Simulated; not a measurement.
Sn2Ir, 3 atoms in the cell. It takes space group Fm-3m (No. 225, cubic). The conventional cell has a = 6.338 Å, b = 6.338 Å, c = 6.338 Å, α = 90.00°, β = 90.00°, γ = 90.00°. Ir (site symmetry m-3m) is surrounded by 8 Sn at 2.74 Å. Sn (site symmetry -43m) has 4 Ir at 2.74 Å as nearest neighbours. 

| Quantity | Value |
| --- | --- |
| Program | unnamed code |
| Task | band structure |
| Functional | r2SCAN |
| Potentials or basis | built-in PAW |
| Cutoff | 500 eV (not typed: the program's choice for these potentials) |
| k mesh | 4 × 4 × 4 |
| Occupations | fermi-dirac, width 0.05 eV |
| Spin | no spin polarisation |
| Path | [["G", "X", "W", "K", "G", "L", "U", "W", "L", "K"], ["U", "X"]] |
| Points for each segment of the path | 14 |

Potentials or basis: built-in PAW.

The run is started by

```bash
$ dft run input.yaml --threads 2 --pin off --max-ram 5632MiB --backend cpu --events-out ev --progress --plain --runs-dir out
```

Hardware: 2 threads of AMD EPYC 7R43 64-Core Processor (Zen 3) (shared host).

Question: How long does it take, and how much memory?

Answer: Wall time 6.3 s on 2 threads of AMD EPYC 7R43 64-Core Processor (Zen 3), on a shared host, peak memory 0.62 GiB. Counts: scf iterations 6, plane waves 1639, k points 8, bands 30.
